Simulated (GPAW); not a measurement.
# CoPd3 (Pm-3m) in GPAW: further runs

Aim: see how the results for CoPd3 move with the level of theory and the settings. Levels: PBEsol, PBEsol+U. Tasks: band structure.

Program: GPAW 26.7.0. These are calculated values, not measurements. Logs are shortened: lines on timing, memory, paths and dates and some standing lists are left out, and cuts for length are marked. The log counts tension as positive stress, the text compression.

### 1 Starting point

It takes space group Pm-3m (No. 221, cubic). Conventional cell: a = 3.850 Å, b = 3.850 Å, c = 3.850 Å, α = 90.00°, β = 90.00°, γ = 90.00°. Pd (site symmetry 4/mmm) has 8 Pd at 2.72 Å and 4 Co at 2.72 Å as nearest neighbours. Co (site symmetry m-3m) has 12 Pd at 2.72 Å as nearest neighbours.

The cell comes from a database or a generator and needn't be the stable form of this composition.

### 2 Band structure, PBEsol, collinear spin, ferromagnetic start

Input file run.py:

```python
from ase import Atoms
from ase.dft.bandgap import bandgap
from ase.io import write
from ase.units import GPa
from gpaw import GPAW, PW, setup_paths

setup_paths.insert(0, '.')

atoms = Atoms(['Pd', 'Pd', 'Pd', 'Co'],
              cell=[[3.85037485, 0.0, 0.0],
                    [0.0, 3.85037485, 0.0],
                    [0.0, 0.0, 3.85037485]],
              scaled_positions=[[0.5, 0.5, 0.0],
                                [0.5, 0.0, 0.5],
                                [0.0, 0.5, 0.5],
                                [0.0, 0.0, 0.0]],
              pbc=True)
atoms.set_initial_magnetic_moments([0.0, 0.0, 0.0, 2.0])

calc = GPAW(mode=PW(600),
            xc='PBEsol',
            kpts={'size': (6, 6, 6), 'gamma': True},
            occupations={'name': 'fermi-dirac', 'width': 0.05},
            nbands=50,
            convergence={'density': 1e-05, 'energy': 1e-05},
            maxiter=150,
            txt='gpaw.txt')
atoms.calc = calc
energy = atoms.get_potential_energy()
forces = atoms.get_forces()
stress = atoms.get_stress()
calc.write('gs.gpw')
write('result.traj', atoms)
print(f'Energy: {energy:.6f} eV')
print('Forces (eV/A):')
print(forces.round(4))
print('Stress (GPa):', (stress / GPa).round(3))
print('Moments:', calc.get_magnetic_moments().round(3))
print('Fermi level:', round(calc.get_fermi_level(), 4), 'eV')
print(f'Gap: {bandgap(calc)[0]:.4f} eV, direct: {bandgap(calc, direct=True)[0]:.4f} eV')

path = atoms.cell.bandpath('GXMGRX,MR', npoints=100, eps=1e-4)
bs_calc = calc.fixed_density(kpts=path, symmetry='off', nbands=69,
                             convergence={'bands': 'CBM+6.0', 'eigenstates': 1e-6}, txt='bands.txt')
bs = bs_calc.band_structure()
bs.write('bs.json')
print(f'Gap on the path: {bandgap(bs_calc)[0]:.4f} eV')
```

Potentials or basis: PAW data sets generated in the run's folder for this functional, pw.

Started as:

```console
$ gpaw-setup -f PBEsol Co Pd
$ OMP_NUM_THREADS=1 python run.py
```

gpaw.txt:

```text
__  _  _
 | _ |_)|_||  |
 |__||  | ||/\| - 26.7.0

Input parameters:
  mode=PW(ecut=600.0),
  convergence={'density': 1e-05, 'energy': 1e-05},
  kpts=MonkhorstPack(size=(6, 6, 6), gamma=True),
  maxiter=150,
  nbands=50,
  occupations=Occupations(name='fermi-dirac', width=0.05),
  xc=XC(name='PBEsol')

Diagonalizing LCAO Hamiltonian
Converting LCAO to pw mode
   .--------.
  /|        |
 * |        |
 |Pd        |
 | |        |
 | .-Pd-----.
 |/    Pd  /
 Co-------*

Atoms  # Å, Bohr magnetons
|   | symbol |        x |        y |        z |    initial magnetic moments |
|---|--------|----------|----------|----------|-----------------------------|
| 0 |     Pd | 1.925187 | 1.925187 | 0.000000 | ( 0.0000,  0.0000,  0.0000) |
| 1 |     Pd | 1.925187 | 0.000000 | 1.925187 | ( 0.0000,  0.0000,  0.0000) |
| 2 |     Pd | 0.000000 | 1.925187 | 1.925187 | ( 0.0000,  0.0000,  0.0000) |
| 3 |     Co | 0.000000 | 0.000000 | 0.000000 | ( 0.0000,  0.0000,  2.0000) |

Unit cell  # Å
| periodic |        x |        y |        z |  lengths |    angles |
|----------|----------|----------|----------|----------|-----------|
|      yes | 3.850375 | 0.000000 | 0.000000 | 3.850375 | 90.000000 |
|      yes | 0.000000 | 3.850375 | 0.000000 | 3.850375 | 90.000000 |
|      yes | 0.000000 | 0.000000 | 3.850375 | 3.850375 | 90.000000 |

Number of symmetries: 48
Symmetry operations  # r_c * U_cc + t_c -> r_c
|    | kind |            matrix            |
|----|------|------------------------------|
|  0 |  E   |  1, 0, 0,  0, 1, 0,  0, 0, 1 |
|  1 |  σ   |  1, 0, 0,  0, 1, 0,  0, 0,-1 |
|  2 |  σ   |  1, 0, 0,  0, 0, 1,  0, 1, 0 |
|  3 |  C4  |  1, 0, 0,  0, 0, 1,  0,-1, 0 |
|  4 |  C4  |  1, 0, 0,  0, 0,-1,  0, 1, 0 |
|  5 |  σ   |  1, 0, 0,  0, 0,-1,  0,-1, 0 |
|  6 |  σ   |  1, 0, 0,  0,-1, 0,  0, 0, 1 |
|  7 |  C2  |  1, 0, 0,  0,-1, 0,  0, 0,-1 |
|  8 |  σ   |  0, 1, 0,  1, 0, 0,  0, 0, 1 |
|  9 |  C2  |  0, 1, 0,  1, 0, 0,  0, 0,-1 |
| 10 |  C3  |  0, 1, 0,  0, 0, 1,  1, 0, 0 |
| 11 |  S6  |  0, 1, 0,  0, 0, 1, -1, 0, 0 |
| 12 |  S6  |  0, 1, 0,  0, 0,-1,  1, 0, 0 |
| 13 |  C3  |  0, 1, 0,  0, 0,-1, -1, 0, 0 |
| 14 |  C4  |  0, 1, 0, -1, 0, 0,  0, 0, 1 |
| 15 |  S4  |  0, 1, 0, -1, 0, 0,  0, 0,-1 |
| 16 |  C3  |  0, 0, 1,  1, 0, 0,  0, 1, 0 |
| 17 |  S6  |  0, 0, 1,  1, 0, 0,  0,-1, 0 |
| 18 |  σ   |  0, 0, 1,  0, 1, 0,  1, 0, 0 |
| 19 |  C4  |  0, 0, 1,  0, 1, 0, -1, 0, 0 |
| 20 |  C2  |  0, 0, 1,  0,-1, 0,  1, 0, 0 |
| 21 |  S4  |  0, 0, 1,  0,-1, 0, -1, 0, 0 |
| 22 |  S6  |  0, 0, 1, -1, 0, 0,  0, 1, 0 |
| 23 |  C3  |  0, 0, 1, -1, 0, 0,  0,-1, 0 |
| 24 |  S6  |  0, 0,-1,  1, 0, 0,  0, 1, 0 |
| 25 |  C3  |  0, 0,-1,  1, 0, 0,  0,-1, 0 |
| 26 |  C4  |  0, 0,-1,  0, 1, 0,  1, 0, 0 |
| 27 |  σ   |  0, 0,-1,  0, 1, 0, -1, 0, 0 |
| 28 |  S4  |  0, 0,-1,  0,-1, 0,  1, 0, 0 |
[... 139 lines left out ...]

poisson solver:
  ecut: 4800.0  # eV

xc functional:
  name: PBEsol with 2 nearest neighbor stencil

convergence criteria:
- Maximum integral of absolute [dens]ity change: 1e-05 electrons / valence electron
- Maximum [total energy] change in last 3 cyles: 1e-05 eV / valence electron
- Maximum integral of absolute [eigenst]ate change: 4e-08 eV^2 / valence electron
maximum number of iterations: 150

SCF iterations
|iter     | |      energy | eigst |  dens |  magmom |
|---------|-|-------------|-------|-------|---------|
|iter:   1| |  -36.401034 | +0.43 |       |  +2.0013|
|iter:   2| |  -27.567681 | -1.09 | -0.68 |  +1.9126|
|iter:   3| |  -27.716355 | -0.94 | -0.77 |  +1.7749|
|iter:   4| |  -23.953923 | -1.22 | -0.86 |  +2.0341|
|iter:   5| |  -22.934152 | -1.80 | -0.99 |  +2.0100|
|iter:   6| |  -22.531842 | -2.46 | -1.20 |  +2.1757|
|iter:   7| |  -22.606657 | -2.72 | -1.43 |  +2.3133|
|iter:   8| |  -22.491067 | -2.79 | -1.40 |  +2.5509|
|iter:   9| |  -22.454227 | -3.39 | -1.66 |  +2.6867|
|iter:  10| |  -22.451782 | -4.55 | -2.17 |  +2.6876|
|iter:  11| |  -22.451215 | -4.44 | -2.48 |  +2.7170|
|iter:  12| |  -22.451767c| -5.29 | -2.87 |  +2.7393|
|iter:  13| |  -22.451696c| -6.04 | -2.86 |  +2.7475|
|iter:  14| |  -22.451899c| -5.82 | -3.16 |  +2.7608|
|iter:  15| |  -22.451898c| -6.39 | -3.35 |  +2.7631|
|iter:  16| |  -22.451934c| -6.79 | -4.01 |  +2.7643|
|iter:  17| |  -22.451934c| -7.48c| -4.11 |  +2.7643|
|iter:  18| |  -22.451975c| -7.45c| -4.18 |  +2.7643|
|iter:  19| |  -22.451989c| -7.65c| -4.58 |  +2.7640|
|iter:  20| |  -22.451989c| -8.60c| -5.34c|  +2.7640|

Converged in 20 steps
Energy contributions relative to reference atoms: (reference = -449350.661049)

Energy contributions:
  Kinetic:         -10.304503
  Coulomb:          -3.406728
  Zero:             -0.507401
  External:          0.000000
  Xc:               -8.201896
  Entropy:          -0.062921
  Spinorbit:         0.000000
  ----------------------------
  Free energy:     -22.483449
  Extrapolated:    -22.451989

dipole moment: (-21.863683, -21.863683, -21.863683)  # |e|*Ang

Total magnetic moment: (0.000000, 0.000000, 2.763972)

Local magnetic moments
|        x |        y |        z |
|----------|----------|----------|
| 0.000000 | 0.000000 | 0.284701 |  # Pd   0
| 0.000000 | 0.000000 | 0.284701 |  # Pd   1
| 0.000000 | 0.000000 | 0.284701 |  # Pd   2
| 0.000000 | 0.000000 | 1.960619 |  # Co   3

Fermi level: 9.370
Eigenvalues  # (at kpt = [0.000, 0.000, 0.000])
| band index |      eig [eV] | occ [0-1] |      eig [eV] | occ [0-1] |
|------------|---------------|-----------|---------------|-----------|
|          0 |       -40.982 |     1.000 |       -40.729 |     1.000 |
|        ... |               |           |               |           |
|         17 |         6.314 |     1.000 |         6.960 |     1.000 |
|         18 |         6.314 |     1.000 |         6.960 |     1.000 |
|         19 |         7.677 |     1.000 |         8.363 |     1.000 |
|         20 |         7.677 |     1.000 |         8.363 |     1.000 |
|         21 |         8.613 |     1.000 |         9.279 |     0.861 |
|         22 |         8.613 |     1.000 |         9.679 |     0.002 |
|         23 |         8.613 |     1.000 |         9.679 |     0.002 |
|         24 |         8.651 |     1.000 |         9.679 |     0.002 |
|         25 |         8.651 |     1.000 |         9.777 |     0.000 |
|         26 |         9.072 |     0.997 |         9.777 |     0.000 |
|         27 |         9.421 |     0.267 |        10.132 |     0.000 |
|         28 |         9.421 |     0.267 |        10.132 |     0.000 |
|         29 |         9.421 |     0.267 |        10.132 |     0.000 |
|         30 |        12.038 |     0.000 |        12.077 |     0.000 |
|         31 |        12.038 |     0.000 |        12.077 |     0.000 |
|        ... |               |           |               |           |
|         49 |        32.221 |     0.000 |        32.191 |     0.000 |

No gap
No difference between direct/indirect transitions

Forces  # eV/Ang
|        x |        y |       z |
|----------|----------|---------|
|  0.00000 |  0.00000 | 0.00000 |  # Pd   0
|  0.00000 | -0.00000 | 0.00000 |  # Pd   1
| -0.00000 |  0.00000 | 0.00000 |  # Pd   2
|  0.00000 |  0.00000 | 0.00000 |  # Co   3

Stress tensor  # eV/Ang^3
|         x |         y |        z |
|-----------|-----------|----------|
|  0.044807 | -0.000000 | 0.000000 |
| -0.000000 |  0.044807 | 0.000000 |
|  0.000000 |  0.000000 | 0.044807 |

# Writing to gs.gpw (mode='')
```

stdout:

```text
Energy: -22.451989 eV
Forces (eV/A):
[[ 0.  0.  0.]
 [ 0. -0.  0.]
 [-0.  0.  0.]
 [ 0.  0.  0.]]
Stress (GPa): [ 7.179  7.179  7.179  0.     0.    -0.   ]
Moments: [0.285 0.285 0.285 1.961]
Fermi level: 9.3704 eV
Gap: 0.0000 eV, direct: 0.0000 eV
Gap on the path: 0.0000 eV
```

bands.txt:

```text
Diagonalizing LCAO Hamiltonian
Converting LCAO to pw mode
convergence criteria:
- Maximum integral of absolute [eigenst]ate change: 1e-06 eV^2 / valence electron
maximum number of iterations: 150

SCF iterations
|iter     | |      energy | eigst |  dens |  magmom |
[... 107 lines left out ...]
         [0.5       , 0.5       , 0.19230769],
         [0.5       , 0.5       , 0.23076923],
         [0.5       , 0.5       , 0.26923077],
         [0.5       , 0.5       , 0.30769231],
         [0.5       , 0.5       , 0.34615385],
         [0.5       , 0.5       , 0.38461538],
         [0.5       , 0.5       , 0.42307692],
         [0.5       , 0.5       , 0.46153846],
         [0.5       , 0.5       , 0.5       ]])),
  maxiter=150,
  nbands=69,
  occupations=Occupations(name='fermi-dirac', width=0.05),
  symmetry=Symmetry(point_group=False, time_reversal=False),
  xc=XC(name='PBEsol')
```

Run time: 6.7 min. Hardware: 1 thread of Arm Neoverse V2, shared host; peak memory 0.75 GiB.

What came out:

- Free energy: -22.4834 eV
- Pressure: -7.2 GPa
- Band gap along the path: none (metal or under the smearing width)
- Net moment: 2.76 μB per cell
- Site moments: Pd +0.28; Co +1.96 μB

Levels at the corners of the path, in eV from the Fermi level:
Spin up:
| point | band 28 | band 29 | band 30 | band 31 | band 32 | band 33 |
| --- | --- | --- | --- | --- | --- | --- |
| Γ | 0.05 | 0.05 | 0.05 | 2.67 | 2.67 | 2.67 |
| X | -1.38 | -0.93 | -0.78 | 0.05 | 7.97 | 7.97 |
| M | -1.60 | -1.55 | 1.02 | 1.16 | 1.98 | 1.98 |
| Γ | 0.05 | 0.05 | 0.05 | 2.67 | 2.67 | 2.67 |
| R | -0.28 | -0.28 | 0.23 | 0.23 | 0.23 | 0.78 |
| X | -1.38 | -0.93 | -0.78 | 0.05 | 7.97 | 7.97 |
| M | -1.60 | -1.55 | 1.02 | 1.16 | 1.98 | 1.98 |
| R | -0.28 | -0.28 | 0.23 | 0.23 | 0.23 | 0.78 |
Spin down:
| point | band 22 | band 23 | band 24 | band 25 | band 26 | band 27 | band 28 | band 29 | band 30 | band 31 |
| --- | --- | --- | --- | --- | --- | --- | --- | --- | --- | --- |
| Γ | -0.09 | 0.31 | 0.31 | 0.31 | 0.41 | 0.41 | 0.76 | 0.76 | 0.76 | 2.71 |
| X | -1.67 | -1.67 | -1.43 | -0.73 | -0.42 | -0.42 | -0.26 | 0.05 | 0.31 | 0.76 |
| M | -2.04 | -2.04 | -1.64 | -1.37 | -1.31 | -0.34 | -0.24 | -0.24 | 1.91 | 2.05 |
| Γ | -0.09 | 0.31 | 0.31 | 0.31 | 0.41 | 0.41 | 0.76 | 0.76 | 0.76 | 2.71 |
| R | -0.04 | -0.04 | -0.04 | 0.25 | 0.25 | 0.25 | 0.45 | 0.45 | 0.47 | 0.47 |
| X | -1.67 | -1.67 | -1.43 | -0.73 | -0.42 | -0.42 | -0.26 | 0.05 | 0.31 | 0.76 |
| M | -2.04 | -2.04 | -1.64 | -1.37 | -1.31 | -0.34 | -0.24 | -0.24 | 1.91 | 2.05 |
| R | -0.04 | -0.04 | -0.04 | 0.25 | 0.25 | 0.25 | 0.45 | 0.45 | 0.47 | 0.47 |

### 3 Band structure, PBEsol+U, collinear spin, ferromagnetic start

Edit run.py of step 2 so:

```diff
@@ -23,2 +23,3 @@
             occupations={'name': 'fermi-dirac', 'width': 0.05},
+            setups={'Co': ':d,1.0'},
             nbands=50,
```

Potentials or basis: PAW data sets generated in the run's folder for this functional, pw.

Started as:

```console
$ gpaw-setup -f PBEsol Co Pd
$ OMP_NUM_THREADS=1 python run.py
```

It took 7.3 min on 1 thread of Arm Neoverse V2, shared host; peak memory 0.75 GiB.

Results (log left out):

- Free energy: -21.8285 eV
- Pressure: -5.4 GPa
- Band gap along the path: none (metal or under the smearing width)
- Net moment: 2.76 μB per cell
- Site moments: Pd +0.23; Co +2.11 μB

Levels at the corners of the path, in eV from the Fermi level:
Spin up:
| point | band 27 | band 28 | band 29 | band 30 | band 31 | band 32 | band 33 | band 34 |
| --- | --- | --- | --- | --- | --- | --- | --- | --- |
| Γ | -0.19 | 0.13 | 0.13 | 0.13 | 2.68 | 2.68 | 2.68 | 9.56 |
| X | -1.51 | -1.46 | -1.09 | -0.83 | 0.14 | 7.98 | 7.98 | 8.14 |
| M | -2.12 | -1.52 | -1.46 | 0.83 | 1.17 | 2.05 | 2.05 | 10.76 |
| Γ | -0.19 | 0.13 | 0.13 | 0.13 | 2.68 | 2.68 | 2.68 | 9.56 |
| R | -0.18 | -0.18 | -0.18 | 0.24 | 0.24 | 0.24 | 0.84 | 5.90 |
| X | -1.51 | -1.46 | -1.09 | -0.83 | 0.14 | 7.98 | 7.98 | 8.14 |
| M | -2.12 | -1.52 | -1.46 | 0.83 | 1.17 | 2.05 | 2.05 | 10.76 |
| R | -0.18 | -0.18 | -0.18 | 0.24 | 0.24 | 0.24 | 0.84 | 5.90 |
Spin down:
```
point  band 25  band 26  band 27  band 28  band 29  band 30
    Γ     0.37     0.37     0.37     1.20     1.20     1.20
    X    -0.67    -0.65    -0.27     0.02     0.02     0.37
    M    -1.31    -1.26    -0.77     0.21     0.21     1.79
    Γ     0.37     0.37     0.37     1.20     1.20     1.20
    R     0.16     0.16     0.27     0.27     0.27     0.78
    X    -0.67    -0.65    -0.27     0.02     0.02     0.37
    M    -1.31    -1.26    -0.77     0.21     0.21     1.79
    R     0.16     0.16     0.27     0.27     0.27     0.78
```

Caveat: the U is typed as a test and isn't derived for this compound.

### 4 Band structure, PBEsol+U, collinear spin, ferromagnetic start

Edit run.py of step 3 so:

```diff
@@ -23,3 +23,3 @@
             occupations={'name': 'fermi-dirac', 'width': 0.05},
-            setups={'Co': ':d,1.0'},
+            setups={'Co': ':d,2.0'},
             nbands=50,
```

Started as:

```console
$ gpaw-setup -f PBEsol Co Pd
$ OMP_NUM_THREADS=1 python run.py
```

Wall time 7.1 min (1 thread of Arm Neoverse V2, shared host); peak memory 0.75 GiB.

The run converged. Its results:

| Property | Result |
| --- | --- |
| Free energy | -21.3746 eV |
| Pressure | -3.6 GPa |
| Band gap along the path | none (metal or under the smearing width) |
| Net moment | 2.74 μB per cell |
| Site moments | Pd +0.18; Co +2.23 μB |

Levels at the corners of the path, in eV from the Fermi level:
Spin up:
| point | band 27 | band 28 | band 29 | band 30 | band 31 | band 32 |
| --- | --- | --- | --- | --- | --- | --- |
| Γ | -0.12 | 0.21 | 0.21 | 0.21 | 2.67 | 2.67 |
| X | -1.70 | -1.45 | -1.30 | -0.76 | 0.21 | 7.96 |
| M | -2.05 | -1.45 | -1.39 | 0.69 | 1.11 | 2.09 |
| Γ | -0.12 | 0.21 | 0.21 | 0.21 | 2.67 | 2.67 |
| R | -0.11 | -0.11 | -0.11 | 0.22 | 0.22 | 0.22 |
| X | -1.70 | -1.45 | -1.30 | -0.76 | 0.21 | 7.96 |
| M | -2.05 | -1.45 | -1.39 | 0.69 | 1.11 | 2.09 |
| R | -0.11 | -0.11 | -0.11 | 0.22 | 0.22 | 0.22 |
Spin down:
| point | band 25 | band 26 | band 27 | band 28 | band 29 | band 30 |
| --- | --- | --- | --- | --- | --- | --- |
| Γ | 0.40 | 0.40 | 0.40 | 1.62 | 1.62 | 1.62 |
| X | -1.08 | -0.63 | -0.62 | 0.40 | 0.43 | 0.43 |
| M | -1.28 | -1.27 | -1.23 | 0.63 | 0.63 | 1.64 |
| Γ | 0.40 | 0.40 | 0.40 | 1.62 | 1.62 | 1.62 |
| R | 0.05 | 0.05 | 0.26 | 0.26 | 0.26 | 0.82 |
| X | -1.08 | -0.63 | -0.62 | 0.40 | 0.43 | 0.43 |
| M | -1.28 | -1.27 | -1.23 | 0.63 | 0.63 | 1.64 |
| R | 0.05 | 0.05 | 0.26 | 0.26 | 0.26 | 0.82 |

Caveat: the U is typed as a test and isn't derived for this compound. The state reached can hang on the start; a lower one may exist.

### 5 Band structure, PBEsol+U, collinear spin, ferromagnetic start

Edit run.py of step 4 so:

```diff
@@ -23,3 +23,3 @@
             occupations={'name': 'fermi-dirac', 'width': 0.05},
-            setups={'Co': ':d,2.0'},
+            setups={'Co': ':d,3.0'},
             nbands=50,
```

Started as:

```console
$ gpaw-setup -f PBEsol Co Pd
$ OMP_NUM_THREADS=1 python run.py
```

Run time: 6.8 min. Hardware: 1 thread of Arm Neoverse V2, shared host; peak memory 0.75 GiB.

It converged, with:

```yaml
Free_energy: -21.0335 eV
Pressure: -2.0 GPa
Band_gap_along_the_path: none (metal or under the smearing width)
Net_moment: 2.86 μB per cell
Site_moments: Pd +0.17; Co +2.36 μB
```

Levels at the corners of the path, in eV from the Fermi level:
Spin up:
| point | band 27 | band 28 | band 29 | band 30 | band 31 | band 32 |
| --- | --- | --- | --- | --- | --- | --- |
| Γ | -0.11 | 0.23 | 0.23 | 0.23 | 2.62 | 2.62 |
| X | -1.73 | -1.50 | -1.44 | -0.73 | 0.23 | 7.90 |
| M | -2.03 | -1.43 | -1.37 | 0.54 | 0.99 | 2.09 |
| Γ | -0.11 | 0.23 | 0.23 | 0.23 | 2.62 | 2.62 |
| R | -0.09 | -0.09 | -0.09 | 0.16 | 0.16 | 0.16 |
| X | -1.73 | -1.50 | -1.44 | -0.73 | 0.23 | 7.90 |
| M | -2.03 | -1.43 | -1.37 | 0.54 | 0.99 | 2.09 |
| R | -0.09 | -0.09 | -0.09 | 0.16 | 0.16 | 0.16 |
Spin down:
```csv
point,band 24,band 25,band 26,band 27,band 28,band 29,band 30,band 31
Γ,0.01,0.42,0.42,0.42,1.99,1.99,1.99,2.71
X,-1.45,-1.34,-1.00,-0.62,0.42,0.79,0.79,1.98
M,-1.93,-1.82,-1.27,-1.23,1.00,1.00,1.49,2.23
Γ,0.01,0.42,0.42,0.42,1.99,1.99,1.99,2.71
R,0.06,0.06,0.06,0.22,0.22,0.22,0.84,1.54
X,-1.45,-1.34,-1.00,-0.62,0.42,0.79,0.79,1.98
M,-1.93,-1.82,-1.27,-1.23,1.00,1.00,1.49,2.23
R,0.06,0.06,0.06,0.22,0.22,0.22,0.84,1.54
```

Caveat: the U is typed as a test and isn't derived for this compound. The state reached can hang on the start; a lower one may exist.

(Part 1 of 2 ends here.)
